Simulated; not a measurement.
Pt:

```
CELL_PARAMETERS angstrom
-1.58422 1.58422 1.58422
1.58422 -1.58422 1.58422
1.58422 1.58422 -1.58422
ATOMIC_POSITIONS crystal
Pt 0.00000 0.00000 0.00000
```

This isn't the form of Pt at room conditions, which is fcc.

Base run:

```yaml
Program: an electronic-structure code
Functional: r2SCAN
Potentials_or_basis: all-electron LAPW, scalar-relativistic
Cutoff: 277 eV
Density_cutoff: 1108 eV
Basis_error_allowed: 0.001 eV/atom
k_mesh: 12 × 12 × 12
Occupations: fermi-dirac, width 0.05 eV
Spin: no spin polarisation
```

Its results: pressure -6.8 GPa.

Problem. The run is repeated on the same cell with these changes: functional from r2SCAN to PBEsol; potentials or basis from all-electron LAPW, scalar-relativistic to all-electron LAPW, inner shells corrected to Dirac's equation. What comes out?

Solution. Pressure -11.1 GPa.

Not every run made on this cell is shown here.

Wall-clock times: PBEsol band structure, 14 s on one thread of Intel Xeon Platinum 8375C (Ice Lake); r2SCAN band structure, 15 s on one thread of Arm Neoverse V2. Each time covers all that its run computed. The hosts were shared, and the program was a development build.
